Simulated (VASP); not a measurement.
Input of a VASP 6.6.1 run:

File POSCAR:

```
SrVO3
1.0
    3.8398620000      0.0000000000      0.0000000000
    0.0000000000      3.8398620000      0.0000000000
    0.0000000000      0.0000000000      3.8398620000
Sr V O
1 1 3
Direct
    0.5000000000      0.5000000000      0.5000000000
    0.0000000000      0.0000000000      0.0000000000
    0.5000000000      0.0000000000      0.0000000000
    0.0000000000      0.5000000000      0.0000000000
    0.0000000000      0.0000000000      0.5000000000
```

File INCAR.step1:

```
ALGO     = Normal         # electronic algorithm
EDIFF    = 1E-4           # SCF threshold, eV
ENCUT    = 520            # plane-wave cutoff, eV
GGA      = PE             # functional
ISMEAR   = -5             # smearing method
LASPH    = True           # aspherical terms in the spheres
LCHARG   = False          # write CHGCAR
LDAU     = True           # DFT+U
LDAUJ    = 0 0.91 0     
LDAUL    = -1 2 -1        # shell
LDAUTYPE = 1            
LDAUU    = 0 2.47 0       # U, eV
LMAXMIX  = 4              # l up to which the mixer works
LREAL    = False          # projectors in reciprocal space
LWAVE    = True           # write WAVECAR
NBANDS   = 28             # bands
NELM     = 150            # most SCF steps
PREC     = Accurate       # precision mode
SIGMA    = 0.1            # smearing width, eV
```

Contents of INCAR.step2:

```
ALGO     = Normal         # electronic algorithm
EDIFF    = 1E-6           # SCF threshold, eV
ENCUT    = 520            # plane-wave cutoff, eV
ISIF     = 2              # what is computed and relaxed
ISMEAR   = -1             # smearing method
ISTART   = 1            
LASPH    = True           # aspherical terms in the spheres
LCHARG   = False          # write CHGCAR
LDAU     = True           # DFT+U
LDAUJ    = 0 0.91 0     
LDAUL    = -1 2 -1        # shell
LDAUPRINT= 1            
LDAUTYPE = 1            
LDAUU    = 0 2.47 0       # U, eV
LMAXMIX  = 4              # l up to which the mixer works
LMIXTAU  = True         
LORBIT   = 11             # projections on sites
LREAL    = False          # projectors in reciprocal space
LWAVE    = False          # write WAVECAR
METAGGA  = R2SCAN         # meta-GGA
NBANDS   = 28             # bands
NELM     = 150            # most SCF steps
PREC     = Accurate       # precision mode
SIGMA    = 0.1            # smearing width, eV
```

Contents of KPOINTS:

```
k-points
0
Gamma
  9 9 9
```

Potentials or basis: VASP PAW PBE potentials, release 64 (Sr_sv, V_sv, O).

Command:

```bash
$ cat potpaw_PBE.64/Sr_sv/POTCAR potpaw_PBE.64/V_sv/POTCAR potpaw_PBE.64/O/POTCAR > POTCAR
$ cp INCAR.step1 INCAR
$ mpirun -np 1 vasp_std > vasp.out
$ cp INCAR.step2 INCAR
$ mpirun -np 1 vasp_std > vasp.out
```

Question: Estimate the band gap on the k mesh.

Answer: None (metal or under the smearing width).

Question: What does it give for the pressure?

Answer: 0.5 GPa.

Eigenvalues of the final occupation matrices:
```tsv
site	spin	trace	eigenvalues
site 2 d	1	1.45	0.28 0.28 0.28 0.30 0.30
site 2 d	2	1.45	0.28 0.28 0.28 0.30 0.30
```

Caveat: the PAW data sets were made with another functional, which shifts forces and pressure a little; an odd number of electrons without spin polarisation forces a metal; a magnetic or distorted state may lie lower; the run has no spin polarisation; U without spin polarisation on a metal has little footing.

Run time: the r2SCAN+U single point behind this (5 atoms in its input) took 2.5 min of wall time on one MPI rank of Intel Xeon Platinum 8488C (Sapphire Rapids). The host was shared, so the time is rough.
